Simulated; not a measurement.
The system is Fe4C.

```
Fe C
1.0
    -3.04482    3.04482    1.23551
     3.04482   -3.04482    1.23551
     3.04482    3.04482   -1.23551
Fe C
4 1
Direct
  0.57428 0.76340 0.33768
  0.42572 0.23660 0.66232
  0.76340 0.42572 0.18912
  0.23660 0.57428 0.81088
  0.00000 0.00000 0.00000
```

The cell comes from a database or a generator and needn't be the stable form of this composition.

Base run:

| Item | Value |
| --- | --- |
| Program | unnamed code |
| Functional | PBE |
| Potentials or basis | built-in PAW |
| Cutoff | 420 eV (not typed: the program's choice for these potentials) |
| k mesh | 10 × 10 × 10 |
| Occupations | fermi-dirac, width 0.05 eV |
| Spin | collinear spin, ferromagnetic start |
| Starting moments | [3.75, 3.75, 3.75, 3.75, 0.0] μB |
| Fixed moment | 15 μB |

Its results: pressure 94.2 GPa; site moments Fe +3.16; C +0.73 μB; largest force 2.048 eV/Å.

Question: The run is repeated on the same cell with these changes: fixed moment from 15 μB to 3 μB; moments at the start from [3.75, 3.75, 3.75, 3.75, 0.0] to [0.75, 0.75, 0.75, 0.75, 0.0]. What comes out?

Answer: Pressure 1.4 GPa; site moments Fe +0.75; C -0.08 μB; largest force 0.237 eV/Å.

Caveats: the total moment is fixed, so each spin has its own Fermi level; the thresholds are loose for stress; the pressure on the cell as given is tens of GPa (some runs); forces of over 1 eV/Å show positions far from the minimum, so gaps and moduli don't describe the material at rest (some runs).

Of two timed runs behind this (PBE single point; inputs of 5 atoms), the shorter took 20 s of wall time and the longer 28 s, on 2 threads of Arm Neoverse V2. Launch command: `dft run input.yaml --threads 2 --pin off --max-ram 5632MiB --backend cpu --events-out ev --progress --plain --runs-dir out`. The hosts were shared, and the program was a development build.
